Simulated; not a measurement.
# TiAu (P-6m2): notebook, part 2 of 2

Earlier steps stand in the parts before.

## (5) Relaxation of cell and atoms, RPBE

Input file input.yaml:

```yaml
crystal:
  lattice:
    - [2.9864759274, 0.0, 0.0]
    - [-1.4932379637, 2.5863640209, 0.0]
    - [0.0, 0.0, 4.554018]
  atoms:
    - { symbol: Au, position: [0.3333333333, 0.6666666667, 0.5] }
    - { symbol: Ti, position: [0.0, 0.0, 0.0] }
hamiltonian:
  xc: rpbe
  pseudopotentials: { kind: paw }
kpoints:
  mp_grid: { grid: [10, 10, 6] }
scf:
  occupations: { method: fermi_dirac, width: 0.05 }
output:
  forces: true
  stress: true
  eigenvalues: true
relax:
  f_tol: 0.01
  max_steps: 40
  cell: { stress_tol: 0.05 }
```

Potentials or basis: built-in PAW.

Started as:

```console
> dft run input.yaml --threads 2 --pin off --max-ram 5632MiB --backend cpu --events-out ev --progress --plain --runs-dir out
```

The program printed:

```text
Warning: RAYON_NUM_THREADS=2 ignored (pool sized by the plan → 2); use --threads N
Engine: dft, aarch64-unknown-linux-gnu
Pseudopotentials: kind: paw
Pseudopotential: Au, paw, valence charge 19, recommended cutoff 420 eV (normal), Au.paw
Pseudopotential: Ti, paw, valence charge 12, recommended cutoff 420 eV (normal), Ti.paw
Functional definition: RPBE
  parameter kappa = 0.804
  parameter beta = 0.06672455060314922
  exchange = rpbe_x(kappa = kappa, mu = beta*pi^2/3)
  correlation = pbe_c(beta = beta)
Crystal: 2 atoms, lattice volume = 35.176 Å³
Basis set: ecut = 420 eV, 675 PW (Γ), exchange–correlation on 40×40×64 points (8 copies of the dense FFT grid, shifted against one another)
Bands: 20, of which v1, the nominal top of the filled ones, is band 16 counted from 1 (15 counted from 0)
Symmetry: 12 space group operations
Space group: P-6m2 (ITA 187), of the structure as read, at distance tolerance 3.3e-5 Å
k-points: 56 of 600 (time reversal used)
Non-local potential: Au, projectors of the file, l = 0: 3, l = 1: 2, l = 2: 2, l = 3: 1
Non-local potential: Ti, projectors of the file, l = 0: 3, l = 1: 2, l = 2: 3, l = 3: 1
PAW form: soft (Blöchl's): semilocal exchange-correlation on the pseudo side does not see the compensation charge
PAW frozen core: Au, regenerated for the run's functional, and the local potential with it (the file was generated under x = pbe(κ = 0.804, μ = 0.2195149727645171), c = pbe(β = 0.06672455060314922))
PAW frozen core: Ti, regenerated for the run's functional, and the local potential with it (the file was generated under x = pbe(κ = 0.804, μ = 0.2195149727645171), c = pbe(β = 0.06672455060314922))
[... 123 lines left out ...]
  E_xc         = -326.083475
  E_vxc        = -397.264663  (∫ρ·V_xc dr)
  E_paw        = -10771.142502  (= ΣΔE_a)
  E_vpaw       = -529.481138  (= ΣTr[D̂ρ^β])
  E_aug_tail   = 0.001612  (compensation charges beyond the density's cutoff)
  E_ewald      = -3888.969337
  E_core_change = -0.099474  (= ΣΔE_core)
  E_smearing   = -0.026963  (= −TS)
  E_closure    = 0.000000  (closes the sum)
  Σ components = -15667.820228   (vs F -15667.820228, Δ=0.00e0)
--- Forces (eV/Å), atoms counted from 1 ---
  atom   1  Au     0.00000000     0.00000000     0.00000000
  atom   2  Ti    -0.00000000     0.00000000     0.00000000
  max |Σ_I F_I| component: 9.25e-17 eV/Å
--- Stress (GPa, compression-positive) ---
       -0.019193      -0.000000       0.000000
       -0.000000      -0.019193       0.000000
        0.000000       0.000000      -0.024890
  P = ⅓ Tr σ = -0.0211 GPa (-0.211 kbar)
--- Band table (eV; the first three rows and the last of 56) ---
  k-point 0: bands = ["-89.6019", "-41.1160", "-40.9834", "-40.9661", "-40.9661", "-17.2714", "-16.9370", "-16.9370", "7.9483", "10.3765", "11.6913", "11.6913", "12.4777", "12.4777", "15.5869", "16.7559", "17.0391", "17.0391", "18.3044", "18.3044"]
  k-point 1: bands = ["-89.6019", "-41.1311", "-40.9680", "-40.9661", "-40.9661", "-17.2745", "-16.9370", "-16.9370", "8.1506", "10.4756", "11.6710", "11.6710", "12.4701", "12.4701", "14.7853", "16.5922", "17.0978", "17.0978", "18.3192", "18.3192"]
  k-point 2: bands = ["-89.6019", "-41.1549", "-40.9661", "-40.9661", "-40.9436", "-17.2806", "-16.9371", "-16.9371", "8.6204", "10.8340", "11.6363", "11.6363", "12.4466", "12.4466", "13.1533", "16.4238", "17.2508", "17.2508", "18.3124", "18.3124"]
  k-point 55: bands = ["-89.5984", "-41.1062", "-41.0319", "-41.0164", "-40.9342", "-17.2253", "-17.1803", "-17.1214", "10.9002", "11.3670", "11.3679", "11.6503", "11.8657", "15.4069", "15.5941", "16.0736", "16.5924", "18.2672", "19.6196", "21.3558"]
--- Relaxed structure (7 steps of the walk, 6 accepted, 1 SCFs on fresh bases) ---
  F+E_penalty+E_count = -15667.82022794 eV   max|allowed force component| = 2.776e-17 eV/Å   (the final SCF, on the basis selected at the relaxed cell)
  cell:  # Å, volume = 36.1710 Å³
    - [3.053493253679402, 0.0, 0.0]
    - [-1.526746626839701, 2.644402727970763, 0.0]
    - [0.0, 0.0, 4.479564930976652]
  atoms:
    - { symbol: Au, position: [0.3333333333333333, 0.6666666666666666, 0.5] }
    - { symbol: Ti, position: [0.0, -2.7755575615628914e-17, 0.0] }
```

It took 19 s on 2 threads of Arm Neoverse V1, shared host; peak memory 0.36 GiB.

Results:

```
Free energy                            : -15667.8202 eV
Relaxed volume                         : 18.09 Å³/atom
Relaxed cell                           : a = 3.053 Å, b = 3.053 Å, c = 4.480 Å, α = 90.00°, β = 90.00°, γ = 120.00°
Space group after relaxing (to 0.05 Å) : P-6m2 (No. 187)
Energy gained by relaxing              : 3.9 meV/atom
Ionic steps                            : 7
Pressure after relaxing                : 0.0 GPa
Band gap on the k mesh                 : none (metal or under the smearing width)
```

The path:
```csv
step,energy change (eV),largest force (eV/Å),volume (Å³)
1,0.0000,0.0000,35.18
2,-0.0053,0.0000,35.89
3,-0.0059,0.0000,35.99
4,-0.0065,0.0000,36.49
5,-0.0075,0.0000,36.19
6,-0.0076,0.0000,36.17
7,-0.0078,0.0000,36.17
```

Final structure:
```
Au Ti
1.0
     3.05349    0.00000    0.00000
    -1.52675    2.64440    0.00000
     0.00000    0.00000    4.47956
Au Ti
1 1
Direct
  0.33333 0.66667 0.50000
  0.00000 0.00000 0.00000
```

Levels at points of the mesh, in eV from the Fermi level:
| k point | band 13 | band 14 | band 15 | band 16 | band 17 | band 18 |
| --- | --- | --- | --- | --- | --- | --- |
| (0.00, 0.00, 0.00) | -3.84 | -3.84 | -0.73 | 0.44 | 0.72 | 0.72 |
| (0.00, 0.00, -0.50) | -4.58 | -3.89 | -3.89 | 0.04 | 1.03 | 1.03 |
| (0.00, -0.50, 0.00) | -2.74 | -2.22 | -0.57 | -0.44 | 0.42 | 2.08 |
| (0.00, -0.50, -0.50) | -2.75 | -1.42 | -1.27 | 0.37 | 0.73 | 1.16 |

Caveat: the plane-wave basis is chosen anew once the cell has moved, so the energies of steps on either side of that aren't comparable; the PAW data sets come from PBE, with cores solved anew for the run's functional, which leaves a small shift of forces and pressure.

## (6) Relaxation of cell and atoms, revPBE

input.yaml: that of step 5 with these lines changed.

```diff
@@ -9,3 +9,3 @@
 hamiltonian:
-  xc: rpbe
+  xc: revpbe
   pseudopotentials: { kind: paw }
```

Potentials or basis: built-in PAW.

Started as:

```console
> dft run input.yaml --threads 2 --pin off --max-ram 5632MiB --backend cpu --events-out ev --progress --plain --runs-dir out
```

The program printed:

```text
Warning: RAYON_NUM_THREADS=2 ignored (pool sized by the plan → 2); use --threads N
Engine: dft, aarch64-unknown-linux-gnu
Pseudopotentials: kind: paw
Pseudopotential: Au, paw, valence charge 19, recommended cutoff 420 eV (normal), Au.paw
Pseudopotential: Ti, paw, valence charge 12, recommended cutoff 420 eV (normal), Ti.paw
Functional definition: revPBE
  parameter kappa = 1.245
  parameter beta = 0.06672455060314922
  exchange = pbe_x(kappa = kappa, mu = beta*pi^2/3)
  correlation = pbe_c(beta = beta)
Crystal: 2 atoms, lattice volume = 35.176 Å³
Basis set: ecut = 420 eV, 675 PW (Γ), exchange–correlation on 40×40×64 points (8 copies of the dense FFT grid, shifted against one another)
Bands: 20, of which v1, the nominal top of the filled ones, is band 16 counted from 1 (15 counted from 0)
Symmetry: 12 space group operations
Space group: P-6m2 (ITA 187), of the structure as read, at distance tolerance 3.3e-5 Å
k-points: 56 of 600 (time reversal used)
Non-local potential: Au, projectors of the file, l = 0: 3, l = 1: 2, l = 2: 2, l = 3: 1
Non-local potential: Ti, projectors of the file, l = 0: 3, l = 1: 2, l = 2: 3, l = 3: 1
PAW form: soft (Blöchl's): semilocal exchange-correlation on the pseudo side does not see the compensation charge
PAW frozen core: Au, regenerated for the run's functional, and the local potential with it (the file was generated under x = pbe(κ = 0.804, μ = 0.2195149727645171), c = pbe(β = 0.06672455060314922))
PAW frozen core: Ti, regenerated for the run's functional, and the local potential with it (the file was generated under x = pbe(κ = 0.804, μ = 0.2195149727645171), c = pbe(β = 0.06672455060314922))
PAW one-centre angular grid: Au, 590 points (default); XC on 64 Gauss nodes
PAW one-centre angular grid: Ti, 590 points (default); XC on 64 Gauss nodes
Initial density: superposition of atomic densities (neutral atoms: chi_scale 0, normalization atom), corrected by the library's trained network
Initial wavefunctions: pseudopotential atomic-orbital guess
Functional: x = revpbe(κ = 1.245, μ = 0.2195149727645171), c = pbe(β = 0.06672455060314922)
SCF iter   1: F=—  HF=-15662.499097 eV  |F-HF|=—  |Δ(HF+E_count)|=         —  Δρ=8.28e-3  dr2=3.12e-2  ethr=1.77e-3  ⟨swp⟩=4.1  Hψ=4286  notcnv=0
preconditioner: auto → none  [metal: Δε(μ)=0.016 eV  Ē_g=5.960 eV  σ=0.050 eV  W_gap=0.08  n_scr=8 (ndim 8)  ℏωp=24.2 eV  f_vac=0.000  D(μ)=3.33/eV (n_scr^D=36)  sad-step TF]
SCF iter   2: F=—  HF=-15662.499096 eV  |F-HF|=—  |Δ(HF+E_count)|=   1.23e-6  Δρ=5.62e-3  dr2=2.05e-2  ethr=1.01e-4  ⟨swp⟩=2.0  Hψ=1756  notcnv=0
SCF iter   3: F=—  HF=-15662.496901 eV  |F-HF|=—  |Δ(HF+E_count)|=   2.19e-3  Δρ=6.77e-4  dr2=1.11e-4  ethr=6.62e-5  ⟨swp⟩=2.1  Hψ=1508  notcnv=0
SCF iter   4: F=—  HF=-15662.496915 eV  |F-HF|=—  |Δ(HF+E_count)|=   1.36e-5  Δρ=2.34e-4  dr2=1.48e-5  ethr=3.57e-7  ⟨swp⟩=2.1  Hψ=1650  notcnv=0
SCF iter   5: F=—  HF=-15662.496891 eV  |F-HF|=—  |Δ(HF+E_count)|=   2.31e-5  Δρ=7.18e-5  dr2=1.15e-6  ethr=4.77e-8  ⟨swp⟩=2.1  Hψ=1909  notcnv=0
SCF iter   6: F=-15662.496892 eV  HF=-15662.496892 eV  |F-HF|=2.26e-9  |Δ(HF+E_count)|=   1.33e-7  Δρ=9.91e-6  dr2=1.68e-8  ethr=3.23e-10  ⟨swp⟩=6.0  Hψ=5041  notcnv=0
SCF 1 converged in 6 iterations: F = -15662.496892 eV  dr2 = 1.68e-8
[... 80 lines left out ...]
SCF 7 converged in 6 iterations: F = -15662.500211 eV  dr2 = 5.75e-11
relax step   7: F+E_penalty+E_count = -15662.50021112 eV  Δ(F+E_penalty+E_count) = -8.289e-5 eV  max|allowed force component| = 2.313e-17 eV/Å  Δτ_max = 0.0000 Å  P = -0.004 GPa  Ω = 35.837 Å³  energy of the carried Pulay correction = -1.328e-4 eV  (6 SCF iters, dr2 threshold 2.00e-7 eV, accepted)
Basis set: ecut = 420 eV, 675 PW (Γ), exchange–correlation on 48×48×60 points (8 copies of the dense FFT grid, shifted against one another)
Initial wavefunctions: pseudopotential atomic-orbital guess (no wavefunctions were taken with the density)
iter 1 solved again at ethr=6.30e-9 eV; its pass at ethr=3.10e-3 eV (dr2=1.95e-6 eV) is discarded
SCF iter   1: F=—  HF=-15662.500220 eV  |F-HF|=—  |Δ(HF+E_count)|=         —  Δρ=2.00e-4  dr2=4.31e-7  ethr=6.30e-9  ⟨swp⟩=3.5  Hψ=7853  notcnv=0
preconditioner: auto → none  [metal: Δε(μ)=0.043 eV  Ē_g=5.775 eV  σ=0.050 eV  W_gap=0.20  n_scr=8 (ndim 8)  ℏωp=24.0 eV  f_vac=0.000  D(μ)=3.34/eV (n_scr^D=34)]
SCF iter   2: F=—  HF=-15662.500305 eV  |F-HF|=—  |Δ(HF+E_count)|=   8.51e-5  Δρ=9.93e-5  dr2=1.00e-7  ethr=1.39e-9  ⟨swp⟩=2.4  Hψ=1697  notcnv=0
SCF iter   3: F=—  HF=-15662.500318 eV  |F-HF|=—  |Δ(HF+E_count)|=   1.31e-5  Δρ=6.48e-6  dr2=2.80e-9  ethr=3.23e-10  ⟨swp⟩=2.2  Hψ=1614  notcnv=0
SCF iter   4: F=—  HF=-15662.500318 eV  |F-HF|=—  |Δ(HF+E_count)|=   4.69e-8  Δρ=1.23e-6  dr2=9.32e-11  ethr=9.02e-12  ⟨swp⟩=2.0  Hψ=1877  notcnv=0
iter 5 did not close the SCF: its close was put off for the readings that it lacked (scf_convergence_deferred on its scf_iter line)
SCF iter   5: F=-15662.500318 eV  HF=-15662.500318 eV  |F-HF|=1.46e-11  |Δ(HF+E_count)|=   1.31e-9  Δρ=1.95e-7  dr2=5.12e-12  ethr=1.00e-12  ⟨swp⟩=2.2  Hψ=1993  notcnv=0
SCF iter   6: F=-15662.500318 eV  HF=-15662.500318 eV  |F-HF|=5.46e-12  |Δ(HF+E_count)|=  1.46e-11  Δρ=2.39e-8  dr2=1.08e-13  ethr=1.00e-12  ⟨swp⟩=4.0  Hψ=4371  notcnv=0
SCF 8 converged in 6 iterations: F = -15662.500318 eV  dr2 = 1.08e-13
relax step   8: F+E_penalty+E_count = -15662.50031784 eV  Δ(F+E_penalty+E_count) = -1.067e-4 eV  max|allowed force component| = 3.701e-17 eV/Å  Δτ_max = 0.0000 Å  P = -0.007 GPa  Ω = 35.837 Å³  stress off target by 7.81e-3 GPa  SCF on the basis re-selected at this cell (its energy is not comparable with the rows above)  (6 SCF iters)
basis re-selected at this cell: Δ(F+E_penalty+E_count) = -1.067e-4 eV, ΔP = -0.003 GPa vs the last step (what re-selecting the basis moved, of the pressure what is left beyond the Pulay correction that the steps carried, after the strain that the cell walked since its last selection, with what the two solves' SCF thresholds leave and, on support functions, any second-order correction that the steps lacked; it is no measure of the basis error at this ecutwfc). The dense FFT grid was sized anew with the basis: this SCF ran on 24×24×30 points, the steps before it on 20×20×32, so part of this shift can come from that change (see relax.cell in the input reference). This SCF's stress stands 7.81e-3 GPa from its target on what of the cell is left free (relax.cell.stress_tol is 5.00e-2 GPa) and its largest allowed force component is 3.70e-17 eV/Å (relax.f_tol is 1.00e-2 eV/Å): within both
SCF converged after 6 iterations
Free energy (F): -15662.500318 eV
Harris-Foulkes:  -15662.500318 eV  (|F-HF|=5.46e-12)
Internal energy: -15662.473323 eV  (E = F + TS)
E sigma→0 (E₀):  -15662.486821 eV
Entropy (-TS):   -0.026994 eV (-13.497 meV/atom)
Fermi energy:    16.471416 eV
--- Per-component energies (eV) ---
  E_band       = -418.482558
  E_kinetic    = 875.232773
  E_local      = -2801.932541  (includes V_loc(G=0)·N_el)
  E_nonlocal   = 78.813498
  E_hartree    = 1178.333403
  E_xc         = -326.070694
  E_vxc        = -397.459280  (∫ρ·V_xc dr)
  E_paw        = -10765.906634  (= ΣΔE_a)
  E_vpaw       = -529.805416  (= ΣTr[D̂ρ^β])
  E_aug_tail   = 0.001595  (compensation charges beyond the density's cutoff)
  E_ewald      = -3900.872753
  E_core_change = -0.071970  (= ΣΔE_core)
  E_smearing   = -0.026994  (= −TS)
  E_closure    = 0.000000  (closes the sum)
  Σ components = -15662.500318   (vs F -15662.500318, Δ=0.00e0)
--- Forces (eV/Å), atoms counted from 1 ---
  atom   1  Au    -0.00000000     0.00000000     0.00000000
  atom   2  Ti    -0.00000000     0.00000000     0.00000000
  max |Σ_I F_I| component: 1.11e-16 eV/Å
--- Stress (GPa, compression-positive) ---
       -0.007806      -0.000000       0.000000
        0.000000      -0.007806       0.000000
        0.000000       0.000000      -0.006284
  P = ⅓ Tr σ = -0.0073 GPa (-0.073 kbar)
--- Band table (eV; the first three rows and the last of 56) ---
  k-point 0: bands = ["-89.4787", "-40.9860", "-40.8327", "-40.8327", "-40.7572", "-17.0671", "-16.7222", "-16.7222", "8.0302", "10.4828", "11.8147", "11.8147", "12.6343", "12.6343", "15.7080", "16.8556", "17.2112", "17.2112", "18.5019", "18.5019"]
  k-point 1: bands = ["-89.4787", "-40.9957", "-40.8327", "-40.8327", "-40.7472", "-17.0703", "-16.7222", "-16.7222", "8.2303", "10.5834", "11.7949", "11.7949", "12.6268", "12.6268", "14.9006", "16.7069", "17.2696", "17.2696", "18.5159", "18.5159"]
  k-point 2: bands = ["-89.4787", "-41.0131", "-40.8327", "-40.8327", "-40.7292", "-17.0767", "-16.7223", "-16.7223", "8.6928", "10.9471", "11.7609", "11.7609", "12.6039", "12.6039", "13.2702", "16.5461", "17.4207", "17.4207", "18.5089", "18.5089"]
  k-point 55: bands = ["-89.4749", "-40.9752", "-40.9028", "-40.8863", "-40.7048", "-17.0180", "-16.9792", "-16.9170", "11.0147", "11.4787", "11.4924", "11.7729", "11.9863", "15.5963", "15.7551", "16.2458", "16.7542", "18.4569", "19.8200", "21.5926"]
--- Relaxed structure (7 steps of the walk, 6 accepted, 1 SCFs on fresh bases) ---
  F+E_penalty+E_count = -15662.50031784 eV   max|allowed force component| = 3.701e-17 eV/Å   (the final SCF, on the basis selected at the relaxed cell)
  cell:  # Å, volume = 35.8369 Å³
    - [3.037892265621603, -5.617395628083532e-33, 0.0]
    - [-1.5189461328108016, 2.6308918759885715, 0.0]
    - [0.0, 0.0, 4.483896627701952]
  atoms:
    - { symbol: Au, position: [0.3333333333333333, 0.6666666666666666, 0.49999999999999994] }
    - { symbol: Ti, position: [1.5407439555097887e-33, -2.775557561562891e-17, 0.0] }
```

Run time: 19 s. Hardware: 2 threads of Arm Neoverse V1, shared host; peak memory 0.36 GiB.

What came out:

* Free energy: -15662.5003 eV
* Relaxed volume: 17.92 Å³/atom
* Relaxed cell: a = 3.038 Å, b = 3.038 Å, c = 4.484 Å, α = 90.00°, β = 90.00°, γ = 120.00°
* Space group after relaxing (to 0.05 Å): P-6m2 (No. 187)
* Energy gained by relaxing: 1.7 meV/atom
* Ionic steps: 7
* Pressure after relaxing: 0.0 GPa
* Band gap on the k mesh: none (metal or under the smearing width)

Step by step:
```tsv
step	energy change (eV)	largest force (eV/Å)	volume (Å³)
1	0.0000	0.0000	35.18
2	-0.0019	0.0000	35.58
3	-0.0022	0.0000	35.67
4	-0.0030	0.0000	35.99
5	-0.0032	0.0000	35.90
6	-0.0033	0.0000	35.84
7	-0.0034	0.0000	35.84
```

Final structure:
```xyz
2
Lattice="3.0379 0.0000 0.0000 -1.5189 2.6309 0.0000 0.0000 0.0000 4.4839" Properties=species:S:1:pos:R:3 pbc="T T T"
Au    0.0000    1.7539    2.2419
Ti    0.0000    0.0000    0.0000
```

Levels at points of the mesh, in eV from the Fermi level:
```csv
k point,band 12,band 13,band 14,band 15,band 16,band 17,band 18,band 19
"(0.00, 0.00, 0.00)",-4.66,-3.84,-3.84,-0.76,0.38,0.74,0.74,2.03
"(0.00, 0.00, -0.50)",-4.70,-4.62,-3.88,-3.88,0.01,1.05,1.05,2.01
"(0.00, -0.50, 0.00)",-4.37,-2.71,-2.23,-0.59,-0.43,0.45,2.12,2.88
"(0.00, -0.50, -0.50)",-4.12,-2.72,-1.44,-1.27,0.39,0.74,1.20,2.48
```

Caveat: the plane-wave basis is chosen anew once the cell has moved, so the energies of steps on either side of that aren't comparable; the PAW data sets come from PBE, with cores solved anew for the run's functional, which leaves a small shift of forces and pressure. Spin-orbit coupling is left out, which matters for the levels of Au.

## (7) Overview

| level | gap on the mesh (eV) | pressure (GPa) | relaxed volume (Å³/atom) |
| --- | --- | --- | --- |
| LDA | none | 0.0 | 15.99 |
| PBE | none | 0.0 | 17.43 |
| PBEsol | none | 0.0 | 16.52 |
| RPBE | none | 0.0 | 18.09 |
| revPBE | none | 0.0 | 17.92 |

Alike in all rows: task relaxation of cell and atoms; potentials or basis built-in PAW; no spin polarisation; cell relaxed; k mesh 10 × 10 × 6; cutoff (eV) 420; smearing fermi-dirac 0.05 eV.

Caveats: the plane-wave basis is chosen anew once the cell has moved, so the energies of steps on either side of that aren't comparable; the PAW data sets come from PBE, with cores solved anew for the run's functional, which leaves a small shift of forces and pressure (some runs).

Total energies depend on the potentials used, so only differences within one code and one set of settings carry meaning.
